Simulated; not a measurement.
Input and output for BaSn: DFT, PBE, PAW with the program's default frozen-core files, scalar-relativistic. This run: cell and atoms relaxed.

The cell is entry 2311052 of the Crystallography Open Database, unrelaxed.

Command: `dft run input.yaml --threads 1 --pin off --max-ram 3072MiB --backend cpu --events-out ev --progress --plain --runs-dir out` It took 2.6 min on 1 thread of Arm Neoverse V2 (shared host), peak memory 0.67 GiB.

```yaml
crystal:
  lattice:
    - [2.655, -6.2425, 0.0]
    - [2.655, 6.2425, 0.0]
    - [0.0, 0.0, 4.65]
  atoms:
    - { symbol: Ba, position: [0.868, 0.132, 0.25] }
    - { symbol: Ba, position: [0.132, 0.868, 0.75] }
    - { symbol: Sn, position: [0.575, 0.425, 0.25] }
    - { symbol: Sn, position: [0.425, 0.575, 0.75] }
kpoints:
  mp_grid: { grid: [8, 8, 8] }
scf:
  occupations: { method: fermi_dirac, width: 0.05 }
hamiltonian:
  xc: pbe
  pseudopotentials: { kind: paw }
output:
  forces: true
  stress: true
  write_density: true
  write_potential: true
  elf: true
  volumetric_format: npy
relax:
  f_tol: 0.005
  max_steps: 50
  cell: {}
```

Output:

```
Engine: dft
Pseudopotentials: kind: paw
Pseudopotential: Ba, paw, valence charge 10, recommended cutoff 420 eV (normal), Ba.paw
Pseudopotential: Sn, paw, valence charge 14, recommended cutoff 420 eV (normal), Sn.paw
Functional definition: PBE
  parameter kappa = 0.804
  parameter beta = 0.06672455060314922
  exchange = pbe_x(kappa = kappa, mu = beta*pi^2/3)
  correlation = pbe_c(beta = beta)
Crystal: 4 atoms, lattice volume = 154.137 Å³
Basis set: ecut = 420 eV, 3019 PW (Γ), exchange–correlation on 96×96×64 points (8 copies of the dense FFT grid, shifted against one another)
Bands: 29, of which v1, the nominal top of the filled ones, is band 24 counted from 1 (23 counted from 0)
Symmetry: 8 space group operations
Space group: Cmcm (ITA 63), of the structure as read, at distance tolerance 5.4e-5 Å
k-points: 105 of 512
Non-local potential: Ba, projectors of the file, l = 0: 3, l = 1: 2, l = 2: 2, l = 3: 2
Non-local potential: Sn, projectors of the file, l = 0: 2, l = 1: 2, l = 2: 2, l = 3: 2
PAW form: soft (Blöchl's): semilocal exchange-correlation on the pseudo side does not see the compensation charge
PAW one-centre angular grid: Ba, 194 points (default); XC on 64 Gauss nodes
PAW one-centre angular grid: Sn, 590 points (default); XC on 64 Gauss nodes
Initial density: superposition of atomic densities (neutral atoms: chi_scale 0, normalization atom), corrected by the library's trained network
Initial wavefunctions: pseudopotential atomic-orbital guess
Functional: x = pbe(κ = 0.804, μ = 0.2195149727645171), c = pbe(β = 0.06672455060314922)
SCF iter   1: F=—  HF=-23950.353588 eV  |F-HF|=—  |Δ(HF+E_count)|=         —  Δρ=1.33e-3  dr2=4.31e-3  ethr=1.77e-3  ⟨swp⟩=9.1  Hψ=16919  notcnv=0
preconditioner: auto → Kerker (q_TF=auto, 2.246 Å⁻¹)  [metal: Δε(μ)=0.014 eV  Ē_g=10.028 eV  σ=0.050 eV  W_gap=0.07  n_scr=26 (ndim 8)  ℏωp=14.7 eV  f_vac=0.000  D(μ)=1.08/eV (n_scr^D=2)]
SCF iter   2: F=—  HF=-23950.351663 eV  |F-HF|=—  |Δ(HF+E_count)|=   1.92e-3  Δρ=8.75e-4  dr2=2.41e-3  ethr=8.98e-6  ⟨swp⟩=2.3  Hψ=6576  notcnv=0
SCF iter   3: F=—  HF=-23950.351677 eV  |F-HF|=—  |Δ(HF+E_count)|=   1.36e-5  Δρ=4.03e-4  dr2=2.28e-4  ethr=5.03e-6  ⟨swp⟩=2.1  Hψ=5385  notcnv=0
SCF iter   4: F=—  HF=-23950.351542 eV  |F-HF|=—  |Δ(HF+E_count)|=   1.35e-4  Δρ=1.56e-4  dr2=5.91e-5  ethr=4.76e-7  ⟨swp⟩=2.0  Hψ=4939  notcnv=0
SCF iter   5: F=—  HF=-23950.351539 eV  |F-HF|=—  |Δ(HF+E_count)|=   2.88e-6  Δρ=5.96e-5  dr2=1.17e-5  ethr=1.23e-7  ⟨swp⟩=2.0  Hψ=5357  notcnv=0
SCF iter   6: F=—  HF=-23950.351538 eV  |F-HF|=—  |Δ(HF+E_count)|=   6.67e-7  Δρ=1.26e-5  dr2=1.06e-6  ethr=2.45e-8  ⟨swp⟩=2.0  Hψ=5360  notcnv=0
SCF iter   7: F=-23950.351538 eV  HF=-23950.351538 eV  |F-HF|=3.03e-8  |Δ(HF+E_count)|=   5.67e-8  Δρ=5.42e-6  dr2=8.46e-8  ethr=2.08e-10  ⟨swp⟩=7.6  Hψ=24562  notcnv=0
SCF 1 converged in 7 iterations: F = -23950.351538 eV  dr2 = 8.46e-8
  greatest PAW one-centre occupation: 0.990 electrons in one spin orbital (limit 2), on the Sn atom at site 3 (counted from 0), in its partial waves of l = 2
relax step   1: F+E_penalty+E_count = -23950.35153826 eV  Δ(F+E_penalty+E_count) = +0.000e0 eV  max|allowed force component| = 1.570e-1 eV/Å  Δτ_max = 0.0000 Å  P = +1.431 GPa  Ω = 154.137 Å³  (7 SCF iters, dr2 threshold 1.00e-7 eV, accepted)
Crystal: 4 atoms, lattice volume = 160.475 Å³
Basis set: ecut = 420 eV, 3107 PW (Γ), exchange–correlation on 96×96×64 points (8 copies of the dense FFT grid, shifted against one another)
Initial density: handed on by an earlier stage of this run
Initial wavefunctions: those handed on with the density
iter 1 solved again at ethr=3.60e-5 eV; its pass at ethr=3.10e-3 eV (dr2=1.73e-2 eV) is discarded
SCF iter   1: F=—  HF=-23950.390719 eV  |F-HF|=—  |Δ(HF+E_count)|=         —  Δρ=1.90e-3  dr2=1.80e-2  ethr=3.60e-5  ⟨swp⟩=1.6  Hψ=20020  notcnv=0
preconditioner: auto → Kerker (q_TF=auto, 2.231 Å⁻¹)  [metal: Δε(μ)=0.051 eV  Ē_g=10.010 eV  σ=0.050 eV  W_gap=0.25  n_scr=26 (ndim 8)  ℏωp=14.4 eV  f_vac=0.000  D(μ)=1.11/eV (n_scr^D=2)]
SCF iter   2: F=—  HF=-23950.387573 eV  |F-HF|=—  |Δ(HF+E_count)|=   3.15e-3  Δρ=1.22e-3  dr2=8.52e-3  ethr=3.60e-5  ⟨swp⟩=1.0  Hψ=3050  notcnv=0
SCF iter   3: F=—  HF=-23950.385302 eV  |F-HF|=—  |Δ(HF+E_count)|=   2.27e-3  Δρ=2.67e-4  dr2=4.47e-4  ethr=1.78e-5  ⟨swp⟩=2.0  Hψ=3734  notcnv=0
SCF iter   4: F=—  HF=-23950.385287 eV  |F-HF|=—  |Δ(HF+E_count)|=   1.54e-5  Δρ=1.46e-4  dr2=1.15e-4  ethr=9.30e-7  ⟨swp⟩=2.2  Hψ=4382  notcnv=0
SCF iter   5: F=—  HF=-23950.385276 eV  |F-HF|=—  |Δ(HF+E_count)|=   1.01e-5  Δρ=4.29e-5  dr2=8.62e-6  ethr=2.40e-7  ⟨swp⟩=2.4  Hψ=4920  notcnv=0
SCF iter   6: F=—  HF=-23950.385278 eV  |F-HF|=—  |Δ(HF+E_count)|=   1.11e-6  Δρ=1.22e-5  dr2=5.93e-7  ethr=1.79e-8  ⟨swp⟩=2.1  Hψ=4880  notcnv=0
SCF iter   7: F=-23950.385278 eV  HF=-23950.385278 eV  |F-HF|=1.20e-8  |Δ(HF+E_count)|=   1.50e-7  Δρ=4.46e-6  dr2=4.66e-8  ethr=8.33e-10  ⟨swp⟩=10.1  Hψ=24339  notcnv=0
SCF 2 converged in 7 iterations: F = -23950.385278 eV  dr2 = 4.66e-8
relax step   2: F+E_penalty+E_count = -23950.38527775 eV  Δ(F+E_penalty+E_count) = -3.374e-2 eV  max|allowed force component| = 6.265e-2 eV/Å  Δτ_max = 0.0260 Å  P = +0.139 GPa  Ω = 160.475 Å³  energy of the carried Pulay correction = -3.835e-4 eV  (7 SCF iters, dr2 threshold 4.00e-7 eV, accepted)
Crystal: 4 atoms, lattice volume = 161.133 Å³
Basis set: ecut = 420 eV, 3111 PW (Γ), exchange–correlation on 96×96×64 points (8 copies of the dense FFT grid, shifted against one another)
iter 1 solved again at ethr=9.69e-7 eV; its pass at ethr=3.10e-3 eV (dr2=4.65e-4 eV) is discarded
SCF iter   1: F=—  HF=-23950.386598 eV  |F-HF|=—  |Δ(HF+E_count)|=         —  Δρ=4.17e-4  dr2=4.64e-4  ethr=9.69e-7  ⟨swp⟩=3.3  Hψ=19061  notcnv=0
preconditioner: auto → Kerker (q_TF=auto, 2.230 Å⁻¹)  [metal: Δε(μ)=0.052 eV  Ē_g=10.000 eV  σ=0.050 eV  W_gap=0.24  n_scr=26 (ndim 8)  ℏωp=14.3 eV  f_vac=0.000  D(μ)=1.14/eV (n_scr^D=2)]
SCF iter   2: F=—  HF=-23950.386531 eV  |F-HF|=—  |Δ(HF+E_count)|=   6.78e-5  Δρ=2.57e-4  dr2=2.25e-4  ethr=9.66e-7  ⟨swp⟩=1.0  Hψ=3047  notcnv=0
[... lines left out ...]
SCF iter   3: F=—  HF=-23950.387134 eV  |F-HF|=—  |Δ(HF+E_count)|=   1.35e-7  Δρ=4.30e-6  dr2=8.46e-9  ethr=1.07e-10  ⟨swp⟩=2.0  Hψ=3668  notcnv=0
SCF iter   4: F=—  HF=-23950.387134 eV  |F-HF|=—  |Δ(HF+E_count)|=   1.50e-8  Δρ=3.82e-7  dr2=1.33e-10  ethr=1.76e-11  ⟨swp⟩=2.7  Hψ=5048  notcnv=0
SCF iter   5: F=-23950.387134 eV  HF=-23950.387134 eV  |F-HF|=3.64e-12  |Δ(HF+E_count)|=  1.46e-11  Δρ=5.49e-8  dr2=3.50e-12  ethr=1.00e-12  ⟨swp⟩=9.1  Hψ=18988  notcnv=0
SCF 7 converged in 5 iterations: F = -23950.387134 eV  dr2 = 3.50e-12
relax step   7: F+E_penalty+E_count = -23950.38713367 eV  Δ(F+E_penalty+E_count) = -4.157e-4 eV  max|allowed force component| = 4.664e-4 eV/Å  Δτ_max = 0.0000 Å  P = -0.001 GPa  Ω = 161.059 Å³  stress off target by 4.96e-3 GPa  SCF on the basis re-selected at this cell (its energy is not comparable with the rows above)  (5 SCF iters)
basis re-selected at this cell: Δ(F+E_penalty+E_count) = -4.157e-4 eV, ΔP = -0.001 GPa vs the last step (what re-selecting the basis moved, of the pressure what is left beyond the Pulay correction that the steps carried, after the strain that the cell walked since its last selection, with what the two solves' SCF thresholds leave and, on support functions, any second-order correction that the steps lacked; it is no measure of the basis error at this ecutwfc). This SCF's stress stands 4.96e-3 GPa from its target on what of the cell is left free (relax.cell.stress_tol is 5.00e-2 GPa) and its largest allowed force component is 4.66e-4 eV/Å (relax.f_tol is 5.00e-3 eV/Å): within both
SCF converged after 5 iterations
Free energy (F): -23950.387134 eV
Harris-Foulkes:  -23950.387134 eV  (|F-HF|=3.64e-12)
Internal energy: -23950.376688 eV  (E = F + TS)
E sigma→0 (E₀):  -23950.381911 eV
Entropy (-TS):   -0.010446 eV (-2.611 meV/atom)
Fermi energy:    8.238703 eV
--- Per-component energies (eV) ---
  E_band       = -340.119287
  E_kinetic    = 710.698086
  E_local      = -3163.453290  (includes V_loc(G=0)·N_el)
  E_nonlocal   = 49.370279
  E_hartree    = 1655.987674
  E_xc         = -1100.518977
  E_vxc        = -462.692289  (∫ρ·V_xc dr)
  E_paw        = -18726.493870  (= ΣΔE_a)
  E_vpaw       = -786.017490  (= ΣTr[D̂ρ^β])
  E_aug_tail   = -0.000004  (compensation charges beyond the density's cutoff)
  E_ewald      = -3375.966585
  E_smearing   = -0.010446  (= −TS)
  E_closure    = 0.000000  (closes the sum)
  Σ components = -23950.387134   (vs F -23950.387134, Δ=0.00e0)
--- Forces (eV/Å), atoms counted from 1 ---
  atom   1  Ba     0.00000000    -0.00046636     0.00000000
  atom   2  Ba     0.00000000     0.00046636     0.00000000
  atom   3  Sn     0.00000000     0.00032145     0.00000000
  atom   4  Sn     0.00000000    -0.00032145     0.00000000
  max |Σ_I F_I| component: 0.00e0 eV/Å
--- Stress (GPa, compression-positive) ---
       -0.004961       0.000000       0.000000
        0.000000       0.000665       0.000000
        0.000000       0.000000       0.000769
  P = ⅓ Tr σ = -0.0012 GPa (-0.012 kbar)
--- Band table (eV; the first three rows and the last of 105) ---
  k-point 0: bands = ["-20.1731", "-20.1214", "-12.9220", "-12.8352", "-12.7646", "-12.7609", "-12.7066", "-12.6878", "-12.6774", "-12.6624", "-12.6443", "-12.6211", "-5.6461", "-5.3944", "-5.3784", "-5.3726", "-5.2141", "-5.1888", "-0.2975", "2.8295", "6.6927", "6.8423", "7.1487", "7.9664", "8.9450", "9.3385", "9.9902", "10.0128", "10.8007"]
  k-point 1: bands = ["-20.1701", "-20.1224", "-12.9190", "-12.8262", "-12.7730", "-12.7607", "-12.7124", "-12.6907", "-12.6734", "-12.6615", "-12.6433", "-12.6220", "-5.6294", "-5.3999", "-5.3888", "-5.3684", "-5.2266", "-5.2237", "-0.1809", "2.7931", "6.4306", "6.7940", "6.8145", "8.5498", "8.6010", "9.2462", "9.8029", "9.9302", "10.4989"]
  k-point 2: bands = ["-20.1620", "-20.1255", "-12.9084", "-12.8030", "-12.7959", "-12.7594", "-12.7245", "-12.7000", "-12.6666", "-12.6594", "-12.6409", "-12.6246", "-5.5839", "-5.4484", "-5.3748", "-5.3589", "-5.3065", "-5.2638", "0.1557", "2.5728", "5.7860", "6.7687", "6.9965", "7.8819", "8.4512", "9.0137", "9.7986", "9.8943", "11.2446"]
  k-point 104: bands = ["-20.1401", "-20.1401", "-12.8599", "-12.8599", "-12.7477", "-12.7477", "-12.7428", "-12.7428", "-12.6584", "-12.6584", "-12.6330", "-12.6330", "-5.6578", "-5.6578", "-5.3526", "-5.3526", "-5.2261", "-5.2261", "1.4807", "1.4807", "5.6379", "5.6379", "7.2655", "7.2655", "8.9733", "8.9733", "10.2137", "10.2137", "10.2202"]
--- Relaxed structure (6 steps of the walk, 6 accepted, 1 SCFs on fresh bases) ---
  F+E_penalty+E_count = -23950.38713367 eV   max|allowed force component| = 4.664e-4 eV/Å   (the final SCF, on the basis selected at the relaxed cell)
  cell:  # Å, volume = 161.0586 Å³
    - [2.680502042379522, -6.355328440460891, 0.0]
    - [2.680502042379522, 6.355328440460891, 0.0]
    - [0.0, 0.0, 4.727153441009059]
  atoms:
    - { symbol: Ba, position: [0.865298972145103, 0.13470102785489724, 0.25] }
    - { symbol: Ba, position: [0.13470102785489724, 0.865298972145103, 0.75] }
    - { symbol: Sn, position: [0.5732857898917237, 0.4267142101082762, 0.25] }
    - { symbol: Sn, position: [0.4267142101082762, 0.5732857898917237, 0.75] }
```

Next run, as changes to the input before:

```diff
   lattice:
-    - [2.655, -6.2425, 0.0]
-    - [2.655, 6.2425, 0.0]
-    - [0.0, 0.0, 4.65]
+    - [2.6805020424, -6.3553284405, 0.0]
+    - [2.6805020424, 6.3553284405, 0.0]
+    - [0.0, 0.0, 4.727153441]
   atoms:
-    - { symbol: Ba, position: [0.868, 0.132, 0.25] }
-    - { symbol: Ba, position: [0.132, 0.868, 0.75] }
-    - { symbol: Sn, position: [0.575, 0.425, 0.25] }
-    - { symbol: Sn, position: [0.425, 0.575, 0.75] }
+    - { symbol: Ba, position: [0.8652989721, 0.1347010279, 0.25] }
+    - { symbol: Ba, position: [0.1347010279, 0.8652989721, 0.75] }
+    - { symbol: Sn, position: [0.5732857899, 0.4267142101, 0.25] }
+    - { symbol: Sn, position: [0.4267142101, 0.5732857899, 0.75] }
 kpoints:
   stress: true
+  eigenvalues: true
+  efg: { contact_densities: true }
+  populations: true
   write_density: true
   volumetric_format: npy
-relax:
-  f_tol: 0.005
-  max_steps: 50
-  cell: {}
```

Command: `dft run input.yaml --threads 1 --pin off --max-ram 3072MiB --backend cpu --events-out ev --progress --plain --runs-dir out` It took 32 s on 1 thread of Arm Neoverse V2, with other jobs on the host, peak memory 0.68 GiB.

Results part of the output:

```
SCF 1 converged in 8 iterations: F = -23950.387134 eV  dr2 = 1.58e-8
  greatest PAW one-centre occupation: 0.990 electrons in one spin orbital (limit 2), on the Sn atom at site 3 (counted from 0), in its partial waves of l = 2
SCF converged after 8 iterations
Free energy (F): -23950.387134 eV
Harris-Foulkes:  -23950.387134 eV  (|F-HF|=1.14e-9)
Internal energy: -23950.376688 eV  (E = F + TS)
E sigma→0 (E₀):  -23950.381911 eV
Entropy (-TS):   -0.010446 eV (-2.611 meV/atom)
Fermi energy:    8.238680 eV
--- Per-component energies (eV) ---
  E_band       = -340.121917
  E_kinetic    = 710.697704
  E_local      = -3163.456327  (includes V_loc(G=0)·N_el)
  E_nonlocal   = 49.370664
  E_hartree    = 1655.991005
  E_xc         = -1100.518968
  E_vxc        = -462.692258  (∫ρ·V_xc dr)
  E_paw        = -18726.494177  (= ΣΔE_a)
  E_vpaw       = -786.017857  (= ΣTr[D̂ρ^β])
  E_aug_tail   = -0.000004  (compensation charges beyond the density's cutoff)
  E_ewald      = -3375.966585
  E_smearing   = -0.010446  (= −TS)
  E_closure    = -0.000000  (closes the sum)
  Σ components = -23950.387134   (vs F -23950.387134, Δ=0.00e0)
--- Forces (eV/Å), atoms counted from 1 ---
  atom   1  Ba     0.00000000    -0.00049517     0.00000000
  atom   2  Ba     0.00000000     0.00049517     0.00000000
  atom   3  Sn     0.00000000     0.00034978     0.00000000
  atom   4  Sn     0.00000000    -0.00034978     0.00000000
  max |Σ_I F_I| component: 0.00e0 eV/Å
--- Stress (GPa, compression-positive) ---
       -0.004919       0.000000       0.000000
        0.000000       0.000670       0.000000
        0.000000       0.000000       0.000728
  P = ⅓ Tr σ = -0.0012 GPa (-0.012 kbar)
--- PAW observables at the nuclei: V_zz in 10²¹ V/m², potentials from the cell's mean, atoms counted from 1 ---
  atom   1  Ba V_zz =    -2.747793   η = 0.7850   by run symmetry: allowed
            electrostatic potential = -9622.094552 V   contact ρ = 2065471.738680 e/Å³
  atom   2  Ba V_zz =    -2.747793   η = 0.7850   by run symmetry: allowed
            electrostatic potential = -9622.094552 V   contact ρ = 2065471.738680 e/Å³
  atom   3  Sn V_zz =   -18.507678   η = 0.6509   by run symmetry: allowed
            electrostatic potential = -8171.928502 V   contact ρ = 1236377.269815 e/Å³
  atom   4  Sn V_zz =   -18.507678   η = 0.6509   by run symmetry: allowed
            electrostatic potential = -8171.928502 V   contact ρ = 1236377.269815 e/Å³
--- Band table (eV; the first three rows and the last of 105) ---
  k-point 0: bands = ["-20.1730", "-20.1214", "-12.9221", "-12.8353", "-12.7647", "-12.7610", "-12.7067", "-12.6879", "-12.6775", "-12.6625", "-12.6445", "-12.6212", "-5.6461", "-5.3943", "-5.3784", "-5.3726", "-5.2141", "-5.1888", "-0.2975", "2.8295", "6.6926", "6.8423", "7.1487", "7.9664", "8.9450", "9.3385", "9.9902", "10.0128", "10.8006"]
  k-point 1: bands = ["-20.1700", "-20.1224", "-12.9191", "-12.8264", "-12.7732", "-12.7608", "-12.7126", "-12.6909", "-12.6735", "-12.6616", "-12.6435", "-12.6221", "-5.6294", "-5.3999", "-5.3887", "-5.3684", "-5.2266", "-5.2237", "-0.1810", "2.7930", "6.4305", "6.7940", "6.8145", "8.5498", "8.6010", "9.2461", "9.8029", "9.9301", "10.4989"]
  k-point 2: bands = ["-20.1620", "-20.1254", "-12.9085", "-12.8031", "-12.7960", "-12.7595", "-12.7246", "-12.7001", "-12.6667", "-12.6596", "-12.6411", "-12.6247", "-5.5839", "-5.4484", "-5.3748", "-5.3588", "-5.3065", "-5.2638", "0.1556", "2.5727", "5.7860", "6.7687", "6.9965", "7.8819", "8.4512", "9.0137", "9.7986", "9.8943", "11.2446"]
  k-point 104: bands = ["-20.1400", "-20.1400", "-12.8600", "-12.8600", "-12.7478", "-12.7478", "-12.7429", "-12.7429", "-12.6586", "-12.6586", "-12.6331", "-12.6331", "-5.6578", "-5.6578", "-5.3526", "-5.3526", "-5.2260", "-5.2260", "1.4806", "1.4806", "5.6379", "5.6379", "7.2654", "7.2654", "8.9733", "8.9733", "10.2137", "10.2137", "10.2202"]
--- Löwdin populations: 4 sites ---
  site symbol       q [e]
     0     Ba      8.4616
     1     Ba      8.4616
     2     Sn     15.1470
     3     Sn     15.1470
  spilling = 0.016308 (of n_electrons = 48.000000)
```

Spin–orbit coupling is left out, which matters for the heavy atoms.
